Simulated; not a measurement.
# TaSb2 (C2/m): equation of state

An exercise on one series of results from a longer session: the logs are not shown, and one member is left open.

Method: DFT PBE, scalar-relativistic, plane waves, PAW.

## The structure to begin with

It takes space group C2/m (No. 12, monoclinic). The conventional cell has a = 10.349 Å, b = 3.692 Å, c = 8.384 Å, α = 90.00°, β = 120.46°, γ = 90.00°. Around Ta (site symmetry m) lie 8 Sb at 2.87 to 3.01 Å and 1 Ta at 3.11 Å. Sb (site symmetry m) is surrounded by 3 Sb at 2.82 to 3.07 Å and 3 Ta at 2.87 to 2.92 Å. Around Sb (site symmetry m) lie 5 Ta at 2.94 to 3.01 Å and 3 Sb at 3.34 Å.

Coordinates:

```xyz
6
Lattice="5.1747 -1.8458 0.0091 5.1747 1.8458 0.0091 -4.2635 0.0000 7.2192" Properties=species:S:1:pos:R:3 pbc="T T T"
Ta    5.3312    0.0000    5.8749
Ta    0.7546    0.0000    1.3625
Sb   -0.7452    0.0000    3.8633
Sb    6.8310    0.0000    3.3741
Sb    3.7130    0.0000    0.8191
Sb    2.3728    0.0000    6.4182
```

An earlier run at PBE left this cell at 23.008 Å³/atom and 0.01 GPa (12×12×6 mesh).

Volume factors to run: 0.980, 1.020, 0.960, 1.040.

The first run:

input.yaml reads:

```yaml
crystal:
  lattice:
    - [5.1399347453, -1.8334296936, 0.0090389422]
    - [5.1399347453, 1.8334296936, 0.0090389422]
    - [-4.234899163, 0.0, 7.1707141199]
  atoms:
    - { symbol: Ta, position: [0.8494944669, 0.8494944669, 0.811647652] }
    - { symbol: Ta, position: [0.1505055331, 0.1505055331, 0.188352348] }
    - { symbol: Sb, position: [0.1482991542, 0.1482991542, 0.5347658839] }
    - { symbol: Sb, position: [0.8517008458, 0.8517008458, 0.4652341161] }
    - { symbol: Sb, position: [0.4050933417, 0.4050933417, 0.1124443365] }
    - { symbol: Sb, position: [0.5949066583, 0.5949066583, 0.8875556635] }
basis:
  ecutwfc: 420
  ecutrho_ratio: 4
kpoints:
  mp_grid: { grid: [12, 12, 6] }
hamiltonian:
  xc: pbe
scf:
  occupations: { method: gaussian, width: 0.05 }
output:
  forces: true
  stress: true
  eigenvalues: true
relax:
  f_tol: 0.01
  max_steps: 40
  cell: { stress_tol: 0.1, fix: [volume] }
```

Run with:

```bash
> dft run input.yaml --threads 4 --pin off --max-ram 10240MiB --backend cpu --events-out ev --progress --plain --runs-dir out
```

Among the steps run: At 0.980 of the relaxed volume; Scaling the volume by 1.020; Volume × 0.960; Volume × 1.040.

One table of the session follows, with a row left open; its other results are not shown here.

It belongs to the step «The fit». 

| volume (Å³/atom) | energy (meV/atom) | pressure (GPa) |
| --- | --- | --- |
| 22.088 | 12.54 | 4.52 |
| 22.548 | 3.05 | 2.14 |
| 23.008 | 0.00 | 0.01 |
| 23.469 | ? | ? |
| 23.929 | 10.57 | -3.57 |

Estimate the missing values for volume (Å³/atom) = 23.469.

Worked estimate for «energy (meV/atom)». A straight line through the neighbours (23.008, 0.00) and (23.929, 10.57) gives 0.00 + (10.57 − 0.00) × (23.469 − 23.008) / (23.929 − 23.008) = 5.29; a parabola fitted to 3 rows on both sides gives 2.51.

As computed: energy (meV/atom): 2.71; pressure (GPa): -1.87. In «energy (meV/atom)» the line misses by +2.58 and the parabola by -0.20.

Wall times with 6 atoms in the input, where recorded: PBE fixed-volume relaxation (4 runs), 2.1 to 2.5 min each; PBE single point, 2.5 min. They ran on 4 threads of Intel Xeon Platinum 8259CL (Skylake/Cascade Lake). Each time covers all that its run computed. The hosts were shared, and the program was a development build.
